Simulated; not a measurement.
**AlAs: superlattices**

This session works out the formation energy and gap of short-period superlattices, starting from AlAs.

Method: DFT PBE, scalar-relativistic, plane waves, PAW.

2 further runs of the same task are left out: 2 set aside as unsound or not needed.

### 1 The starting structure

The structure is hexagonal, space group P6_3mc (No. 186). Conventional cell: a = 4.042 Å, b = 4.042 Å, c = 6.641 Å, α = 90.00°, β = 90.00°, γ = 120.00°. Al (site symmetry 3m) has 4 As at 2.48 to 2.49 Å as nearest neighbours. As (site symmetry 3m) is surrounded by 4 Al at 2.48 to 2.49 Å.

As a file:

```cif
data_structure
_symmetry_space_group_name_H-M 'P6_3mc'
_symmetry_Int_Tables_number 186
_cell_length_a 4.0417
_cell_length_b 4.0417
_cell_length_c 6.6409
_cell_angle_alpha 90.000
_cell_angle_beta 90.000
_cell_angle_gamma 120.000
_cell_volume 93.95
loop_
_atom_site_label
_atom_site_type_symbol
_atom_site_symmetry_multiplicity
_atom_site_Wyckoff_symbol
_atom_site_fract_x
_atom_site_fract_y
_atom_site_fract_z
_atom_site_occupancy
Al1 Al 2 b 0.33333 0.66667 0.00069 1
As1 As 2 b 0.33333 0.66667 0.37531 1
```

It goes back to an entry of the Materials Project, which need not be the stable form.

It is the result of an earlier relaxation at this level (volume 23.49 Å³/atom; gap on the mesh: 1.69 eV).

### 2 The 4/4 superlattice along [001]

m/n counts planes of the exchanged element. Cell and atoms relax; the formation energy counts from both relaxed end members (-2697.3023 eV an atom, and -4319.9185 eV an atom for GaAs).

The cell holds 4 Al, 8 As, 4 Ga: a = 4.048 Å, b = 4.048 Å, c = 26.604 Å, α = 90.00°, β = 90.00°, γ = 120.00°.

### 3 The relaxation run

input.yaml reads:

```yaml
crystal:
  lattice:
    - [4.04788818, 0.0, 0.0]
    - [-2.02394409, 3.5055739955, 0.0]
    - [0.0, 0.0, 26.6044016036]
  atoms:
    - { symbol: Al, position: [0.3333333333, 0.6666666667, 0.0001727202] }
    - { symbol: Al, position: [0.6666666667, 0.3333333333, 0.1251727202] }
    - { symbol: As, position: [0.3333333333, 0.6666666667, 0.0938272798] }
    - { symbol: As, position: [0.6666666667, 0.3333333333, 0.2188272798] }
    - { symbol: Al, position: [0.3333333333, 0.6666666667, 0.2501727202] }
    - { symbol: Al, position: [0.6666666667, 0.3333333333, 0.3751727202] }
    - { symbol: As, position: [0.3333333333, 0.6666666667, 0.3438272798] }
    - { symbol: As, position: [0.6666666667, 0.3333333333, 0.4688272798] }
    - { symbol: Ga, position: [0.3333333333, 0.6666666667, 0.5001727202] }
    - { symbol: Ga, position: [0.6666666667, 0.3333333333, 0.6251727202] }
    - { symbol: As, position: [0.3333333333, 0.6666666667, 0.5938272798] }
    - { symbol: As, position: [0.6666666667, 0.3333333333, 0.7188272798] }
    - { symbol: Ga, position: [0.3333333333, 0.6666666667, 0.7501727202] }
    - { symbol: Ga, position: [0.6666666667, 0.3333333333, 0.8751727202] }
    - { symbol: As, position: [0.3333333333, 0.6666666667, 0.8438272798] }
    - { symbol: As, position: [0.6666666667, 0.3333333333, 0.9688272798] }
basis:
  ecutwfc: 420
kpoints:
  mp_grid: { grid: [12, 12, 2] }
hamiltonian:
  xc: pbe
scf:
  occupations: { method: gaussian, width: 0.1 }
output:
  forces: true
  stress: true
  eigenvalues: true
  populations: true
relax:
  adjacent_minimum: "off"
  f_tol: 0.01
  max_steps: 45
  cell: { stress_tol: 0.05 }
```

Run with:

```console
$ dft run input.yaml --threads 4 --pin off --max-ram 12288MiB --backend cpu --events-out ev --progress --plain --runs-dir out
```

Log (excerpt; [...] marks lines left out):

```text
Warning: RAYON_NUM_THREADS=4 ignored (pool sized by the plan → 4); use --threads N
[...]
Pseudopotentials: kind: paw
Pseudopotential: Al, paw, valence charge 3, recommended cutoff 420 eV (normal), Al.paw
Pseudopotential: As, paw, valence charge 15, recommended cutoff 420 eV (normal), As.paw
Pseudopotential: Ga, paw, valence charge 13, recommended cutoff 420 eV (normal), Ga.paw
Functional definition: PBE
[...]
Crystal: 16 atoms, lattice volume = 377.521 Å³
Basis set: ecut = 420 eV, 7385 PW (Γ), exchange–correlation on 60×60×360 points (8 copies of the dense FFT grid, shifted against one another)
Bands: 111, of which v1, the nominal top of the filled ones, is band 92 counted from 1 (91 counted from 0)
Symmetry: 6 space group operations
Space group: P3m1 (ITA 156), of the structure as read, at distance tolerance 7.2e-5 Å
k-points: 38 of 288 (time reversal used)
[...]
SCF iter   1: F=—  HF=-56137.763113 eV  |F-HF|=—  |Δ(HF+E_count)|=         —  Δρ=1.55e-3  dr2=2.77e-2  ethr=1.77e-3  ⟨swp⟩=6.2  Hψ=15885  notcnv=0  defer=7
[...]
relax step   1: F+E_penalty+E_count = -56137.75434029 eV  Δ(F+E_penalty+E_count) = +0.000e0 eV  max|allowed force component| = 8.337e-2 eV/Å  Δτ_max = 0.0000 Å  P = +0.001 GPa  Ω = 377.521 Å³  (9 SCF iters, dr2 threshold 1.00e-7 eV, accepted)
[...]
relax step   3: F+E_penalty+E_count = -56137.75632944 eV  Δ(F+E_penalty+E_count) = -5.693e-4 eV  max|allowed force component| = 4.980e-3 eV/Å  Δτ_max = 0.0091 Å  P = +0.001 GPa  Ω = 377.546 Å³  energy of the carried Pulay correction = -4.710e-6 eV  (6 SCF iters, dr2 threshold 9.81e-8 eV, accepted)
[...]
relax step   4: F+E_penalty+E_count = -56137.75634611 eV  Δ(F+E_penalty+E_count) = -1.667e-5 eV  max|allowed force component| = 4.993e-3 eV/Å  Δτ_max = 0.0000 Å  P = +0.001 GPa  Ω = 377.546 Å³  stress off target by 2.09e-2 GPa  SCF on the basis re-selected at this cell (its energy is not [...]
SCF converged after 7 iterations
Free energy (F): -56137.756346 eV
[...]
E sigma→0 (E₀):  -56137.756346 eV
Fermi energy:    7.327497 eV
[...]
```

### 4 More of the same log: superlattice of 4 and 4 planes along [0 0 1]

The log, continued:

```text
  E_local      = -36237.353732  (includes V_loc(G=0)·N_el)
  E_nonlocal   = -3622.894930
  E_hartree    = 18425.282206
  E_xc         = -1065.823323
  E_vxc        = -977.814682  (∫ρ·V_xc dr)
  E_paw        = -24510.387800  (= ΣΔE_a)
  E_vpaw       = 189.820214  (= ΣTr[D̂ρ^β])
  E_aug_tail   = -0.000392  (compensation charges beyond the density's cutoff)
  E_ewald      = -10502.636376
  E_smearing   = -0.000000  (= −TS)
  E_closure    = 0.000000  (closes the sum)
  Σ components = -56137.756346   (vs F -56137.756346, Δ=0.00e0)
--- Forces (eV/Å), atoms counted from 1 ---
  atom   1  Al     0.00000000    -0.00000000     0.00115287
  atom   2  Al     0.00000000     0.00000000     0.00287185
  atom   3  As     0.00000000    -0.00000000    -0.00073480
  atom   4  As     0.00000000     0.00000000    -0.00293096
  atom   5  Al     0.00000000    -0.00000000     0.00228672
  atom   6  Al     0.00000000     0.00000000     0.00232309
  atom   7  As     0.00000000    -0.00000000    -0.00227888
  atom   8  As     0.00000000     0.00000000     0.00053955
  atom   9  Ga     0.00000000    -0.00000000    -0.00138030
  atom  10  Ga     0.00000000     0.00000000    -0.00490198
  atom  11  As     0.00000000    -0.00000000     0.00263277
  atom  12  As     0.00000000     0.00000000     0.00499277
  atom  13  Ga    -0.00000000    -0.00000000    -0.00442107
  atom  14  Ga     0.00000000     0.00000000    -0.00489208
  atom  15  As     0.00000000    -0.00000000     0.00385414
  atom  16  As     0.00000000     0.00000000     0.00088652
  max |Σ_I F_I| component: 2.19e-7 eV/Å
--- Stress (GPa, compression-positive) ---
       -0.009115       0.000000       0.000000
       -0.000000      -0.009115      -0.000000
        0.000000      -0.000000       0.020944
  P = ⅓ Tr σ = 0.0009 GPa (0.009 kbar)
--- Band table (eV; the first three rows and the last of 38) ---
  k-point 0: bands = ["-28.1095", "-28.1073", "-28.1073", "-28.1014", "-28.0998", "-28.0998", "-28.0990", "-28.0990", "-28.0915", "-28.0915", "-28.0911", "-28.0891", "-28.0891", "-28.0815", "-28.0815", "-28.0166", "-28.0166", "-27.9971", "-27.9958", "-27.9958", "-27.9017", "-27.8896", "-27.8896", "-27.8696", "-27.8696", "-27.8262", "-27.8236", "-27.8236", "-27.8192", "-27.8168", "-27.8168", "-27.8149", "-27.8149", "-27.8128", "-27.8102", "-27.8102", "-27.8080", "-27.8080", "-27.8015", "-27.8015", "-7.7937", "-7.7757", "-7.7561", "-7.7385", "-7.7385", "-7.7343", "-7.7247", "-7.7247", "-7.7182", "-7.7182", "-7.7128", "-7.7128", "-7.6798", "-7.6798", "-7.6648", "-7.6648", "-7.6585", "-7.6585", "-7.6532", "-7.6532", "-5.3555", "-5.1463", "-5.0419", "-4.6858", "-4.6497", "-4.1145", "-4.0952", "-3.7918", "0.7797", "1.4808", "1.5917", "3.0437", "3.0842", "5.0055", "5.0326", "5.7415", "5.7415", "5.8870", "5.8870", "5.9710", "5.9710", "6.2242", "6.2242", "6.2869", "6.2869", "6.5671", "6.5671", "6.7195", "6.7195", "6.7212", "6.9758", "6.9758", "7.6619", "7.7960", "8.1074", "8.3170", "8.5925", "8.8541", "9.1730", "9.2641", "10.5771", "10.5771", "10.7574", "10.7574", "10.7680", "10.7680", "10.9334", "11.0298", "11.0688", "11.2486", "11.2486"]
  k-point 1: bands = ["-28.1095", "-28.1073", "-28.1073", "-28.1014", "-28.0998", "-28.0998", "-28.0990", "-28.0990", "-28.0915", "-28.0915", "-28.0911", "-28.0891", "-28.0891", "-28.0815", "-28.0815", "-28.0166", "-28.0166", "-27.9971", "-27.9958", "-27.9958", "-27.9017", "-27.8896", "-27.8896", "-27.8696", "-27.8696", "-27.8262", "-27.8236", "-27.8236", "-27.8192", "-27.8168", "-27.8168", "-27.8149", "-27.8149", "-27.8128", "-27.8102", "-27.8102", "-27.8080", "-27.8080", "-27.8015", "-27.8015", "-7.7937", "-7.7757", "-7.7561", "-7.7385", "-7.7385", "-7.7343", "-7.7247", "-7.7247", "-7.7182", "-7.7182", "-7.7128", "-7.7128", "-7.6798", "-7.6798", "-7.6648", "-7.6648", "-7.6585", "-7.6585", "-7.6532", "-7.6532", "-5.3523", "-5.1787", "-4.9304", "-4.8837", "-4.4152", "-4.3568", "-3.9141", "-3.8496", "0.8345", "1.1914", "2.1435", "2.2957", "3.9290", "4.0985", "5.7455", "5.7455", "5.8557", "5.8589", "5.8589", "6.0629", "6.0629", "6.0874", "6.0874", "6.2276", "6.4401", "6.4401", "6.4573", "6.4573", "6.7497", "6.7497", "6.9713", "6.9713", "7.7880", "7.9454", "8.1487", "8.3202", "8.5038", "8.8089", "9.1204", "9.2495", "10.6033", "10.6033", "10.6499", "10.6499", "10.8675", "10.9493", "10.9493", "10.9656", "11.0047", "11.0047", "11.5547"]
  k-point 2: bands = ["-28.1094", "-28.1074", "-28.1073", "-28.1014", "-28.0998", "-28.0998", "-28.0990", "-28.0990", "-28.0915", "-28.0915", "-28.0910", "-28.0891", "-28.0891", "-28.0815", "-28.0814", "-28.0166", "-28.0165", "-27.9970", "-27.9958", "-27.9958", "-27.9017", "-27.8897", "-27.8896", "-27.8696", "-27.8695", "-27.8262", "-27.8236", "-27.8235", "-27.8191", "-27.8168", "-27.8167", "-27.8149", "-27.8148", "-27.8127", "-27.8102", "-27.8102", "-27.8081", "-27.8080", "-27.8015", "-27.8015", "-7.7957", "-7.7779", "-7.7582", "-7.7420", "-7.7370", "-7.7331", "-7.7252", "-7.7231", "-7.7183", "-7.7166", "-7.7112", "-7.7111", "-7.6805", "-7.6796", "-7.6656", "-7.6646", "-7.6594", "-7.6584", "-7.6541", "-7.6529", "-5.2884", "-5.0824", "-4.9832", "-4.6272", "-4.5935", "-4.0620", "-4.0452", "-3.7458", "0.8127", "1.5004", "1.6223", "3.0061", "3.0527", "4.8018", "4.8378", "5.1824", "5.3453", "5.3670", "5.6176", "5.7663", "5.7705", "5.7967", "5.8387", "5.9956", "6.1171", "6.1711", "6.3467", "6.3678", "6.4880", "6.6194", "6.6666", "6.8821", "8.3430", "8.4270", "8.6709", "8.8240", "9.0586", "9.3024", "9.5376", "9.6345", "10.4535", "10.5053", "10.5163", "10.7347", "10.9431", "10.9545", "11.0148", "11.0355", "11.1153", "11.2371", "11.2466"]
  k-point 37: bands = ["-28.1088", "-28.1073", "-28.1071", "-28.1007", "-28.0995", "-28.0994", "-28.0991", "-28.0987", "-28.0913", "-28.0912", "-28.0903", "-28.0891", "-28.0888", "-28.0812", "-28.0812", "-28.0161", "-28.0159", "-27.9964", "-27.9960", "-27.9959", "-27.9010", "-27.8900", "-27.8898", "-27.8690", "-27.8688", "-27.8255", "-27.8235", "-27.8232", "-27.8184", "-27.8167", "-27.8164", "-27.8147", "-27.8146", "-27.8120", "-27.8101", "-27.8099", "-27.8078", "-27.8078", "-27.8013", "-27.8013", "-7.8237", "-7.8111", "-7.8043", "-7.7818", "-7.7379", "-7.7227", "-7.7087", "-7.7053", "-7.7013", "-7.6953", "-7.6934", "-7.6920", "-7.6816", "-7.6808", "-7.6676", "-7.6661", "-7.6614", "-7.6607", "-7.6590", "-7.6546", "-3.4174", "-3.4015", "-3.3907", "-3.3833", "-3.2962", "-3.2853", "-3.2700", "-3.2378", "0.6056", "0.6176", "0.7977", "0.8084", "1.5152", "1.5166", "1.7547", "1.7553", "2.7840", "2.8200", "3.1223", "3.1371", "3.6908", "3.7108", "4.2158", "4.2762", "4.2900", "4.2949", "4.3354", "4.3470", "5.1621", "5.1733", "5.1987", "5.2059", "9.1680", "9.3837", "9.3962", "9.4851", "9.6269", "9.6371", "10.5675", "10.6999", "11.0945", "11.1010", "11.5441", "11.5562", "12.3533", "12.4800", "13.0110", "13.0160", "13.0526", "13.0863", "13.0897"]
--- Relaxed structure (3 steps of the walk, 3 accepted, 1 SCFs on fresh bases) ---
  F+E_penalty+E_count = -56137.75634611 eV   max|allowed force component| = 4.993e-3 eV/Å   (the final SCF, on the basis selected at the relaxed cell)
  cell:  # Å, volume = 377.5459 Å³
    - [4.045997744686799, 0.0, 1.5987859103217595e-19]
    - [-2.0229988723433996, 3.503936830553313, -7.993929551608797e-20]
    - [1.0507884740218388e-18, 0.0, 26.631023320811682]
  atoms:
    - { symbol: Al, position: [0.33333333333333326, 0.6666666666666666, 0.0005602205406360049] }
    - { symbol: Al, position: [0.6666666666666666, 0.3333333333333333, 0.12527624966365006] }
    - { symbol: As, position: [0.33333333333333326, 0.6666666666666666, 0.09404663096695592] }
    - { symbol: As, position: [0.6666666666666666, 0.3333333333333333, 0.21871622983495786] }
    - { symbol: Al, position: [0.33333333333333326, 0.6666666666666666, 0.24993606165081284] }
    - { symbol: Al, position: [0.6666666666666666, 0.3333333333333333, 0.3744995612047418] }
    - { symbol: As, position: [0.33333333333333326, 0.6666666666666666, 0.3433708200632514] }
    - { symbol: As, position: [0.6666666666666666, 0.3333333333333333, 0.46803017887650455] }
    - { symbol: Ga, position: [0.33333333333333326, 0.6666666666666666, 0.49987024961151766] }
    - { symbol: Ga, position: [0.6666666666666666, 0.3333333333333333, 0.6251173730871918] }
    - { symbol: As, position: [0.33333333333333326, 0.6666666666666666, 0.5935614174307839] }
    - { symbol: As, position: [0.6666666666666666, 0.3333333333333333, 0.7188699761333308] }
    - { symbol: Ga, position: [0.33333333333333326, 0.6666666666666666, 0.7504593467697049] }
    - { symbol: Ga, position: [0.6666666666666666, 0.3333333333333333, 0.8758725740847745] }
    - { symbol: As, position: [0.33333333333333326, 0.6666666666666666, 0.8442147435601866] }
    - { symbol: As, position: [0.6666666666666666, 0.3333333333333333, 0.9695983665210004] }
--- Löwdin populations: 16 sites ---
  site symbol       q [e]
     0     Al      2.6046
     1     Al      2.5981
     2     As     15.3497
     3     As     15.3501
     4     Al      2.5980
     5     Al      2.6046
     6     As     15.3489
     7     As     15.1064
     8     Ga     12.9271
     9     Ga     12.9350
    10     As     15.0233
    11     As     15.0233
    12     Ga     12.9352
    13     Ga     12.9292
    14     As     15.0244
    15     As     15.2682
  spilling = 0.002031 (of n_electrons = 184.000000)
```

It took 3 min on 4 threads of AMD EPYC 7R43 (Zen 3), shared host; peak memory 1.9 GiB.

Relaxation path:

```tsv
step	energy from step 1 (eV/cell)	largest force component (eV/Å)	pressure (GPa)	volume (Å³)
1	0.0000	0.0834	0.00	377.52
2	-0.0014	0.0396	0.01	377.52
3	-0.0020	0.0050	0.00	377.55
4	-0.0020	0.0050	0.00	377.55
```

Step 1 is the start. Step 4 repeats the geometry before on a plane-wave basis chosen anew for that cell, so the energy can jump there without any move; the table keeps such jumps.

| input's cell | before | after | change |
| --- | --- | --- | --- |
| a (Å) | 4.048 | 4.046 | -0.0 % |
| b (Å) | 4.048 | 4.046 | -0.0 % |
| c (Å) | 26.604 | 26.631 | +0.1 % |
| volume (Å³/atom) | 23.60 | 23.60 | +0.0 % |

The atom that moved most is As8, by 0.02 Å, apart from the change of the cell.

Site by site:

```tsv
atom	Löwdin electrons
Al1	2.60
Al2	2.60
As3	15.35
As4	15.35
Al5	2.60
Al6	2.60
As7	15.35
As8	15.11
Ga9	12.93
Ga10	12.93
As11	15.02
As12	15.02
Ga13	12.94
Ga14	12.93
As15	15.02
As16	15.27
```

The Löwdin counts miss 0.37 of the 184 electrons, which the atomic orbitals do not span, so they are no charges.

### 5 Variant: ecutwfc 200 eV, mp_grid.grid [15, 15, 2]

input.yaml reads:

```yaml
crystal:
  lattice:
    - [4.0459977447, 0.0, 0.0]
    - [-2.0229988723, 3.5039368306, 0.0]
    - [0.0, 0.0, 26.6310233208]
  atoms:
    - { symbol: Al, position: [0.3333333333, 0.6666666667, 0.0005602205] }
    - { symbol: Al, position: [0.6666666667, 0.3333333333, 0.1252762497] }
    - { symbol: As, position: [0.3333333333, 0.6666666667, 0.094046631] }
    - { symbol: As, position: [0.6666666667, 0.3333333333, 0.2187162298] }
    - { symbol: Al, position: [0.3333333333, 0.6666666667, 0.2499360617] }
    - { symbol: Al, position: [0.6666666667, 0.3333333333, 0.3744995612] }
    - { symbol: As, position: [0.3333333333, 0.6666666667, 0.3433708201] }
    - { symbol: As, position: [0.6666666667, 0.3333333333, 0.4680301789] }
    - { symbol: Ga, position: [0.3333333333, 0.6666666667, 0.4998702496] }
    - { symbol: Ga, position: [0.6666666667, 0.3333333333, 0.6251173731] }
    - { symbol: As, position: [0.3333333333, 0.6666666667, 0.5935614174] }
    - { symbol: As, position: [0.6666666667, 0.3333333333, 0.7188699761] }
    - { symbol: Ga, position: [0.3333333333, 0.6666666667, 0.7504593468] }
    - { symbol: Ga, position: [0.6666666667, 0.3333333333, 0.8758725741] }
    - { symbol: As, position: [0.3333333333, 0.6666666667, 0.8442147436] }
    - { symbol: As, position: [0.6666666667, 0.3333333333, 0.9695983665] }
basis:
  ecutwfc: "200 eV"
kpoints:
  mp_grid: { grid: [15, 15, 2] }
hamiltonian:
  xc: pbe
scf:
  occupations: { method: gaussian, width: 0.1 }
output:
  forces: true
  eigenvalues: true
  stress: true
```

Run with:

```console
$ dft run input.yaml --threads 4 --pin off --max-ram 12288MiB --backend cpu --events-out ev --progress --plain --runs-dir out
```

Log (excerpt; [...] marks lines left out):

```text
Warning: basis.ecutwfc = 200 eV is below the records' recommended 420 eV, and the density's cutoff is lower with it unless basis.ecutrho_ratio is high enough to keep the records' density cutoff: compare with a run at a higher cutoff
Warning: RAYON_NUM_THREADS=4 ignored (pool sized by the plan → 4); use --threads N
[...]
[... 5 set-up lines as earlier in the session ...]
[...]
Crystal: 16 atoms, lattice volume = 377.546 Å³
Basis set: ecut = 200 eV, 2437 PW (Γ), exchange–correlation on 40×40×250 points (8 copies of the dense FFT grid, shifted against one another)
Bands: 111, of which v1, the nominal top of the filled ones, is band 92 counted from 1 (91 counted from 0)
[... 1 set-up line as earlier in the session ...]
[...]
SCF iter  12: F=-56066.503967 eV  HF=-56066.503967 eV  |F-HF|=2.31e-9  |Δ(HF+E_count)|=   1.05e-8  Δρ=7.69e-7  dr2=7.62e-9  ethr=5.43e-11  ⟨swp⟩=8.9  Hψ=16621  notcnv=0
[...]
SCF converged after 12 iterations
Free energy (F): -56066.503967 eV
[...]
E sigma→0 (E₀):  -56066.503965 eV
Entropy (-TS):   -0.000004 eV (-0.000 meV/atom)
Fermi energy:    7.086198 eV
[...]
--- Forces (eV/Å), atoms counted from 1 ---
  atom   1  Al    -0.00000000    -0.00000000    -0.01105655
  atom   2  Al     0.00000000     0.00000000     0.00986695
  atom   3  As    -0.00000000    -0.00000000    -0.00469943
  atom   4  As     0.00000000     0.00000000    -0.01717335
  atom   5  Al    -0.00000000    -0.00000000     0.00565907
  atom   6  Al     0.00000000     0.00000000    -0.00146690
  atom   7  As    -0.00000000    -0.00000000     0.00499762
  atom   8  As     0.00000000    -0.00000000     0.15609863
[...]
--- Stress (GPa, compression-positive) ---
        0.445409      -0.000000       0.000000
       -0.000000       0.445409      -0.000000
        0.000000      -0.000000       0.388759
  P = ⅓ Tr σ = 0.4265 GPa (4.265 kbar)
--- Band table (eV; the first three rows and the last of 54) ---
[...]
```

Wall time 27 s (4 threads of AMD EPYC 7R43 (Zen 3), shared host); peak memory 1.1 GiB.

```tsv
run	ending	energy change	pressure (GPa)	gap (eV)	force (eV/Å)	cycles	time
step 3	converged	0	0.0	0.69	0.00	-	3 min
variant	converged	+4.45 eV/atom	0.4	0.45	0.16	12	27 s
```

Changing the cutoff and k-point mesh moves the energy by +4.45 eV/atom, and the pressure goes from 0.0 to 0.4 GPa, the gap on the mesh goes from 0.69 to 0.45 eV and the largest force goes from 0.00 to 0.16 eV/Å. More than one kind of setting changed, and this run alone doesn't tell their shares apart. A gap read on a mesh depends on which points the mesh holds, and a coarse mesh shifts the density too. The log warns that the cutoff is under what these potentials recommend, so the shift holds truncation error. The variant is not converged in its settings.

Read-outs of the relaxation:

```
formation energy (meV/atom) : 0.6
volume (Å³/atom)            : 23.60
gap on the mesh (eV)        : 0.69
```

### 6 What came out

| quantity | value |
| --- | --- |
| 2/1 superlattice along [001] (run before this session) | formation energy 1.6 meV/atom; volume 23.56 Å³/atom; gap on the mesh 0.91 eV |
| 4/2 superlattice along [001] (run before this session) | formation energy 0.8 meV/atom; volume 23.56 Å³/atom; gap on the mesh 0.95 eV |
| 1/5 superlattice along [001] (run before this session) | formation energy 0.8 meV/atom; volume 23.66 Å³/atom; gap on the mesh 0.34 eV |
| 4/4 superlattice along [001] | formation energy 0.6 meV/atom; volume 23.60 Å³/atom; gap on the mesh 0.69 eV |
| step 5, run with ecutwfc 200 eV, mp_grid.grid [15, 15, 2] (against step 3) | +4.45 eV/atom; the pressure goes from 0.0 to 0.4 GPa; the gap on the mesh goes from 0.69 to 0.45 eV |

By formation energy the 4/4 superlattice along [001] comes lowest, at 0.6 meV/atom, and the 2/1 superlattice along [001] highest, at 1.6 meV/atom. The formation energy is within noise of zero. Gaps on the mesh: 0.34 to 0.95 eV, against 1.69 eV in the parent. The starts' symmetry was kept, so distortions that break it were not tested.

These are semilocal Kohn-Sham gaps, which aren't the measured quantity. Such gaps usually fall short of the measured ones.
